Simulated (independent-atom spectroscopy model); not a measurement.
Calculated for a thin film: kinematic factor at the mean atomic weight, Rutherford cross section in the laboratory frame with L'Ecuyer screening, area = atoms × cross section. Energy loss, isotope splitting and nuclear resonances are left out, resolution is ideal, and atoms about as light as the ion give no peak. Conditions: 2 MeV ⁴He ions, scattering angle 170°.

Task: Which composition gives this spectrum?

```
energy (keV)  relative intensity
         856                18.0
        1330                28.5
        1749               100.0
```

In this model the signal per atom, relative to the largest, is 0.0299 for the peak at 856, 0.143 for the peak at 1330, 1.00 for the peak at 1749.

A. K₂SnF₆
B. K₂Sn₃F₅
C. K₂SnF₂
D. K₂Sn₂F₅

Result: A. Assignments: 856 F, 1330 K, 1749 Sn. Intensity over signal per atom gives F 18.0/0.0299 ≈ 600, K 28.5/0.143 ≈ 200, Sn 100.0/1.00 ≈ 100, in the ratio 6 : 2 : 1.
